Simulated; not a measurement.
# Molecular dynamics of ThRu2B2

The computed numbers are results of PBE, scalar-relativistic (no spin polarisation) in a plane-wave PAW code at 420 eV, 2×3×3 k-mesh, Gaussian smearing of 0.05 eV; PAW files: the program's generated set soft_2.

The chain of runs began from a structure of the Materials Project database, expanded in volume; all values here are this work's own. Such entries can be computed or ordered models and not known phases.

A 2×1×1 supercell of the relaxed crystal (20 atoms) starts from its ideal positions with Maxwell–Boltzmann velocities for 900 K; NVT with a Langevin thermostat, time step 2.0 fs.

```xyz
20
Lattice="0.000 9.047 10.089 3.277 0.000 5.044 3.277 4.523 0.000" Properties=species:S:1:pos:R:3 pbc="T T T"
B     3.277    2.867    5.044
B     3.277    6.179    5.044
B     4.915    5.129    7.567
B     4.915    8.441    7.567
Ru    3.277    4.523    6.428
Ru    3.277    4.523    3.661
Ru    4.915    6.785    6.183
Ru    4.915    6.785    8.950
Th    0.000    0.000    0.000
Th    1.638    2.262    2.522
B     3.277    7.391   10.089
B     3.277   10.703   10.089
B     4.915    9.652   12.611
B     4.915   12.964   12.611
Ru    3.277    9.047   11.472
Ru    3.277    9.047    8.706
Ru    4.915   11.308   11.228
Ru    4.915   11.308   13.994
Th    0.000    4.523    5.044
Th    1.638    6.785    7.567
```

Problem. How do temperature, potential energy and pressure develop over the first steps?

Solution. Kinetic energy flows into the lattice: the temperature goes from 855 K to a minimum of 386 K at 78 fs and stands at 429 K after 80 fs, with the potential energy 122 meV/atom over the start. Starting from the bottom of their wells, the modes swing together and trade kinetic for potential energy, and the thermostat adds or takes energy besides: kinetic plus potential energy has changed by 67 meV/atom at the last step. On so few atoms its random kicks make the temperature jump from step to step. The run is far too short for thermal averages. The temperature counts 3N degrees of freedom, and the pressure holds the kinetic part.

```csv
t (fs),T (K),E_pot − E_pot(0) (meV/atom),P (GPa),rms shift (Å)
0.0,855,0.0,0.82,0.000
4.0,876,6.9,0.90,0.035
8.0,826,23.2,1.21,0.066
12.0,681,39.5,1.44,0.089
16.0,646,51.3,1.67,0.106
20.0,550,57.5,1.78,0.115
24.0,542,60.7,1.98,0.119
28.0,614,64.3,2.30,0.121
32.0,639,69.7,2.57,0.126
36.0,540,76.2,2.66,0.134
40.0,517,83.2,2.71,0.145
44.0,443,88.1,2.59,0.154
48.0,418,91.4,2.56,0.160
52.0,483,93.1,2.54,0.165
56.0,476,92.7,2.41,0.168
60.0,578,88.4,2.26,0.171
64.0,636,88.2,2.18,0.175
68.0,675,95.9,2.32,0.182
72.0,583,108.3,2.52,0.190
76.0,400,119.1,2.63,0.198
80.0,429,121.9,2.72,0.203
```

Positions (Å) and forces (eV/Å) at t = 48.0 fs:

```xyz
20
Lattice="0.000 9.047 10.089 3.277 0.000 5.044 3.277 4.523 0.000" Properties=species:S:1:pos:R:3:forces:R:3 pbc="T T T"
B     3.151    2.889    5.030    0.232   -0.003   -0.229
B     3.201    6.096    4.948    0.587    0.580    0.827
B     4.834    5.104    7.570    0.717    0.335    0.095
B     4.873    8.553    7.756    0.884   -1.830   -1.284
Ru    3.100    4.525    6.526    2.115   -0.349   -1.288
Ru    3.477    4.515    3.648   -2.005    0.052   -0.690
Ru    4.773    6.805    6.135    0.629   -0.655    0.510
Ru    4.932    6.742    8.867   -1.007    0.275    0.527
Th   -0.011    0.033    0.012   -0.164   -0.210   -0.038
Th    1.683    2.257    2.440   -0.248    0.104    0.336
B     3.300    7.324   10.178    0.367    0.287   -0.761
B     3.168   10.610   10.183    0.063    1.580   -0.382
B     5.099    9.692   12.627   -0.241   -0.429   -0.598
B     5.149   13.001   12.581   -0.873   -0.300    0.893
Ru    3.456    9.064   11.462   -0.171   -0.906    1.388
Ru    3.373    9.053    8.841   -1.994   -0.756   -0.385
Ru    4.843   11.418   11.221    1.292   -0.192    0.194
Ru    4.830   11.215   14.005    0.560    0.538    0.411
Th    0.134    4.548    5.075   -0.754   -0.699   -0.091
Th    1.607    6.580    7.541    0.010    2.578    0.567
```

Run time: 5.7 min on 8 threads of Intel(R) Xeon(R) Platinum 8375C CPU @ 2.90GHz (Ice Lake) (shared host), peak memory 2 GiB.

Spin–orbit coupling, which matters for such heavy elements, is left out. The k-mesh is coarse, so small energy differences aren't converged.
